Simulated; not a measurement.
## ErSF: single point with the program

System: ErSF, a cell derived from the structure in space group 129 by a strain and random displacements, 6 atoms in the cell.

Input (lattice in Å, positions in fractions of it; a bare `kind: paw` takes the build's default datasets)
```yaml
crystal:
  lattice:
    - [3.608564, -0.017781, -0.069686]
    - [-0.017781, 3.670066, -0.037477]
    - [-0.126745, -0.068163, 6.526219]
  atoms:
    - { symbol: F, position: [0.948041, 0.60706, 0.838323] }
    - { symbol: F, position: [0.410352, 0.092896, 0.816213] }
    - { symbol: S, position: [0.428525, 0.590388, 0.471898] }
    - { symbol: S, position: [0.937029, 0.087893, 0.173382] }
    - { symbol: Er, position: [0.425255, 0.577383, 0.054159] }
    - { symbol: Er, position: [0.93761, 0.080978, 0.594821] }
kpoints:
  mp_grid: { grid: [3, 3, 2] }
hamiltonian:
  xc: pbe
  pseudopotentials:
    kind: paw
    paw:
      Er: "pseudopotentials/pbe/paw/dft_paw_generated_hard_1/Er.paw"
      F: "pseudopotentials/pbe/paw/dft_paw_generated_hard_1/F.paw"
      S: "pseudopotentials/pbe/paw/dft_paw_generated_hard_1/S.paw"
scf:
  occupations: { method: fermi_dirac, width: 0.15 }
output:
  forces: true
  stress: true
```

Method: PBE, plane waves, PAW datasets (generated hard set) in a development build.

What the run gave

```
Plane-wave cutoff used : 700 eV
Pressure               : 18.15 GPa
Largest force          : 1.359 eV/Å on F1
Smearing term TS       : 307.9 meV/atom
Valence electrons      : 90
Irreducible k-points   : 10
```

```
atom  Fx (eV/Å)  Fy (eV/Å)  Fz (eV/Å)
  F1     -0.987     -0.425     -0.832
  F2      1.017      0.049      0.435
  S3      0.067     -0.346     -0.514
  S4     -0.177     -0.051      0.866
 Er5      0.698      0.345      0.188
 Er6     -0.618      0.427     -0.143
```

Stress tensor in GPa, compression positive:
```
19.21  0.99  3.56
 0.99 16.53  1.31
 3.56  1.31 18.71
```

The stress includes the program's correction for the finite plane-wave basis.

The k-mesh is coarse, so these values belong to this mesh and can lie far from the converged ones. The open f shell is treated without spin here, so this is a model state and not the ground state.
